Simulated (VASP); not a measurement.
# RbYSe2: single point with PBE

The system is RbYSe2.

```xyz
4
Lattice="4.5704 0.0000 0.0000 0.0000 4.5704 0.0000 0.0000 0.0000 6.2251" Properties=species:S:1:pos:R:3 pbc="T T T"
Rb    0.0000    0.0000    0.0000
Y     2.2852    2.2852    3.1126
Se    0.0000    0.0000    3.1126
Se    2.2852    2.2852    0.0000
```

The cell comes from a database or a generator and needn't be the stable form of this composition.

The cell isn't the ideal one: Li replaced by Rb, lengths x 1.099, strained and moved within the space group.

```yaml
Program: VASP 6.6.1
Task: single point
Functional: PBE
Potentials_or_basis: VASP PAW PBE potentials, release 64 (Rb_sv, Y_sv, Se)
Cutoff: 520 eV
k_mesh: 4 × 4 × 4
Occupations: gaussian, width 0.1 eV
Spin: no spin polarisation
```

| Item | Value |
| --- | --- |
| Pressure | -3.1 GPa |
| Band gap on the k mesh | 0.24 eV, direct |

Stress tensor (GPa, compression positive):
```
-2.71  0.00  0.00
 0.00 -2.71  0.00
 0.00  0.00 -3.94
```

Levels at points of the mesh, in eV from the valence-band top:
| k point | band 13 | band 14 | band 15 | band 16 | band 17 | band 18 | band 19 | band 20 |
| --- | --- | --- | --- | --- | --- | --- | --- | --- |
| (0.00, 0.00, 0.00) | -1.76 | -0.49 | 0.00 | 0.00 | 0.24 | 1.07 | 1.49 | 1.70 |
| (0.50, 0.00, 0.00) | -1.57 | -1.48 | -1.25 | -0.64 | 1.92 | 2.13 | 2.14 | 2.33 |
| (0.50, 0.50, 0.00) | -1.28 | -0.75 | -0.36 | -0.36 | 0.84 | 0.84 | 2.13 | 2.19 |
| (0.00, 0.00, 0.50) | -1.80 | -1.80 | -0.35 | -0.35 | 0.30 | 1.30 | 1.50 | 2.55 |
| (0.50, 0.00, 0.50) | -2.50 | -2.17 | -0.97 | -0.84 | 2.17 | 2.60 | 2.66 | 3.25 |
| (0.50, 0.50, 0.50) | -2.37 | -1.67 | -0.89 | -0.89 | 2.13 | 2.13 | 2.16 | 2.20 |

Wall time 93 s on 1 thread of Intel(R) Xeon(R) 6975P-C (Granite Rapids), with other jobs on the host, peak memory 0.29 GiB.

A k mesh can miss the band edges.
